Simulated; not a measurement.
Here is a calculation.

File input.yaml:

```yaml
crystal:
  lattice:
    - [6.6350096902, -1.9927788869, 0.0]
    - [6.6350096902, 1.9927788869, 0.0]
    - [-2.0763673399, 0.0, 6.7443524632]
  atoms:
    - { symbol: Zr, position: [0.89897747, 0.89897747, 0.78825002] }
    - { symbol: Zr, position: [0.80723488, 0.80723488, 0.21204798] }
    - { symbol: Zr, position: [0.19276512, 0.19276512, 0.78795202] }
    - { symbol: Zr, position: [0.10102253, 0.10102253, 0.21174998] }
    - { symbol: O, position: [0.94100373, 0.94100373, 0.12188958] }
    - { symbol: O, position: [0.35592178, 0.35592178, 0.79074856] }
    - { symbol: O, position: [0.8701711, 0.8701711, 0.49545385] }
    - { symbol: O, position: [0.73976128, 0.73976128, 0.85403221] }
    - { symbol: O, position: [0.26023872, 0.26023872, 0.14596779] }
    - { symbol: O, position: [0.1298289, 0.1298289, 0.50454615] }
    - { symbol: O, position: [0.64407822, 0.64407822, 0.20925144] }
    - { symbol: O, position: [0.05899627, 0.05899627, 0.87811042] }
hamiltonian:
  xc: r2scan
  pseudopotentials: { kind: paw }
kpoints:
  mp_grid: { grid: [7, 7, 4] }
  band_path:
    path:
      - [[0.0, 0.0, 0.0], [-0.5, -0.5, -1.0], [0.9695434639, 0.9695434639, -2.1163511304], [-0.5, -0.5, -0.5], [-0.7116504144, -0.2883495856, -0.5]]
      - [[-0.2883495856, 0.2883495856, 0.5], [0.0, 0.0, 0.5], [-1.9695434639, -1.9695434639, 1.1163511304]]
      - [[-0.5, -0.5, -1.0], [-0.6106850795, -0.3893149205, -1.0]]
      - [[-0.3893149205, 0.3893149205, 0.0], [0.0, 0.0, 0.0], [-0.5, 0.0, -0.5]]
      - [[-0.5, 0.0, 0.0], [0.0, 0.0, 0.0]]
    npoints: 10
scf:
  occupations: { method: fermi_dirac, width: 0.05 }
  n_extra_bands: 30
output:
  forces: true
  stress: true
  eigenvalues: true
  fatbands: true
```

Potentials or basis: built-in PAW.

Run with:

```bash
$ dft run input.yaml --threads 4 --pin off --max-ram 11264MiB --backend cpu --events-out ev --progress --plain --runs-dir out
```

Question: Estimate the band gap along the path.

Answer: 4.94 eV, indirect (least direct gap 5.18 eV).

Question: Estimate the pressure.

Answer: -0.1 GPa.

Question: What does it give for the band gap on the k mesh?

Answer: 4.96 eV, indirect (least direct gap 5.18 eV).

Question: Estimate the largest force.

Answer: 0.074 eV/Å.

Stress tensor (GPa, compression positive):
```
-0.17  0.00 -0.06
 0.00  0.08  0.00
-0.06  0.00 -0.24
```

Caveat: the PAW data sets come from PBE, with cores solved anew for the run's functional, which leaves a small shift of forces and pressure. r2SCAN opens gaps a little over a GGA but as a rule still falls short of measured ones.

Timing: a run of the r2SCAN band structure behind this (12 atoms in its input) took 53 s on 4 threads of Arm Neoverse V2, with a peak memory of 1.7 GiB. The host was shared with other jobs. The program was a development build.
